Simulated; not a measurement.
YN (started from an entry of an open crystallographic database), relaxed with r2SCAN. The symmetry is Fm-3m (No. 225, cubic); conventional cell a = 4.896 Å, 14.67 Å³ an atom. Y has 6 N at 2.45 Å; N has 6 Y at 2.45 Å.

The axes x, y and z are those of this cell:
```xyz
2
Lattice="0.0000 2.4480 2.4480 2.4480 0.0000 2.4480 2.4480 2.4480 0.0000" Properties=species:S:1:pos:R:3 pbc="T T T"
Y     0.0000    0.0000    0.0000
N     2.4480    2.4480    2.4480
```

Unstrained: With r2SCAN the valence top lies at Γ and the conduction bottom at X, 0.582 eV higher; the smallest vertical gap, at X, is 0.983 eV. The HSE06 gap is indirect, 1.094 eV (Γ to X), below the direct gap of 1.561 eV at X. Meshes: r2SCAN 10×10×10, HSE06 6×6×6. Strains are changes of length per length. After each strain the atoms were relaxed again with r2SCAN within the symmetry that the strain leaves, so tilts or polar shifts that break it weren't tested; points keep the names that they have in the unstrained zone. The values are computed, spin-unpolarised, and not measurements.

Problem. For epitaxial +2.53 % in the xy plane, how far does the free direction move, and what happens to the gap?

Solution. The normal strain at zero normal stress is -1.24 %, 0.49 of the in-plane strain with the sign turned. r2SCAN: the gap goes from 0.582 to 0.465 eV (-0.117 eV); with r2SCAN the top three valence levels at Γ, degenerate before, become 1+2 from the top over 151 meV. HSE06: the gap goes from 1.094 to 1.012 eV (-0.082 eV).

Problem. One strain changed the r2SCAN stress by xx -8.93, yy -8.93, zz -4.10 GPa (compression positive) and the gap by -0.034 eV (r2SCAN), -0.010 eV (HSE06). Which kind of strain was it, and roughly how large?

Solution. Biaxial +2.49 % in x and y, z held. The pattern of the stress gives the kind; the size needs the stiffness, so it is an estimate.

The meshes of the hybrids are coarse, so their gaps aren't converged to the digits shown.

The splittings at Γ are without spin-orbit coupling, which regroups them where it is of like size or larger.

Wall times with 2 atoms in the input: r2SCAN single point (3 runs), 1.4 to 1.5 s each; HSE06 single point (3 runs), 14 to 20 s each. They ran on 4 threads of Intel Xeon Platinum 8259CL (Skylake/Cascade Lake) or Intel Xeon Platinum 8488C (Sapphire Rapids). Launch command: `dft run input.yaml --threads 4 --pin off --max-ram 5529MiB --backend cpu --events-out ev --progress --plain --runs-dir out`. The times give a sense of scale, and aren't a controlled comparison. The hosts were shared, so the times are rough. The program was a development build.
